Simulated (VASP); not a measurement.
Crystal: LuCuS2.

```
CELL_PARAMETERS angstrom
3.82995 0.00000 0.00000
-1.91498 3.31684 0.00000
0.00000 0.00000 6.06581
ATOMIC_POSITIONS crystal
Lu 0.33333 0.66667 0.00287
Cu 0.66667 0.33333 0.39768
S 0.66667 0.33333 0.77343
S 0.00000 0.00000 0.26903
```

The cell comes from a database or a generator and needn't be the stable form of this composition.

Base run:

- Program: VASP 6.6.1
- Functional: PBE
- Potentials or basis: VASP PAW PBE potentials, release 64 (Lu, Cu, S)
- Cutoff: 520 eV
- k mesh: 5 × 5 × 3
- Occupations: gaussian, width 0.01 eV
- Spin: no spin polarisation

Its results: band gap on the k mesh 1.45 eV, indirect (least direct gap 1.89 eV); pressure 2.5 GPa; largest force 0.154 eV/Å.

Question: After a change of settings the same cell gave: band gap on the k mesh 1.34 eV, indirect (least direct gap 1.91 eV); pressure 4.2 GPa; largest force 0.587 eV/Å. Which change was it?
A. k mesh from 5 × 5 × 3 to 2 × 2 × 2
B. k mesh from 5 × 5 × 3 to 4 × 4 × 2
C. k mesh from 5 × 5 × 3 to 7 × 7 × 4

Answer: A.

Caveats: some runs use coarse meshes; spin-orbit coupling is left out, which moves the levels of the heavy elements; an odd mesh through Γ misses points on the zone boundary, where band edges often lie (some runs).

Run times: 4 timed runs behind this (PBE single point; inputs of 4 atoms) took 20 to 81 s of wall time each, on one MPI rank of Intel Xeon Platinum 8488C (Sapphire Rapids). Launch command: `mpirun -np 1 vasp_std > vasp.out`. The hosts were shared with other jobs.
